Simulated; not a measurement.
Crystal: SiO2.

```
Si O
1.0
    -2.47729    2.47729    3.65567
     2.47729   -2.47729    3.65567
     2.47729    2.47729   -3.65567
Si O
2 4
Direct
  0.75000 0.25000 0.50000
  0.00000 0.00000 0.00000
  0.87500 0.02821 0.65321
  0.77821 0.12500 0.15321
  0.97179 0.62500 0.84679
  0.37500 0.22179 0.34679
```

The cell comes from a database or a generator and needn't be the stable form of this composition.

Base run:

| Item | Value |
| --- | --- |
| Program | unnamed code |
| Functional | PBEsol |
| Potentials or basis | all-electron LAPW, scalar-relativistic |
| Cutoff | 554 eV |
| Density cutoff | 2217 eV |
| Basis error allowed | 0.001 eV/atom |
| k mesh | 8 × 8 × 8 |
| Occupations | fermi-dirac, width 0.05 eV |
| Spin | no spin polarisation |

Its results: band gap on the k mesh 5.90 eV, direct; pressure 2.1 GPa; largest force 0.142 eV/Å.

Problem. The run is repeated on the same cell with these changes: functional from PBEsol to LDA; basis error allowed from 0.001 eV/atom to 0.002 eV/atom. What comes out?

Solution. Band gap on the k mesh 5.71 eV, direct; pressure -1.4 GPa; largest force 0.083 eV/Å.

Not every run made on this cell is shown here.

Wall-clock times with 6 atoms in the input: LDA band structure, 34 s on 4 threads of Intel Xeon 6975P-C (Granite Rapids); PBEsol single point, 55 s on 4 threads of Intel Xeon Platinum 8259CL (Skylake/Cascade Lake). The times give a sense of scale, and aren't a controlled comparison. The hosts were shared, and the program was a development build.
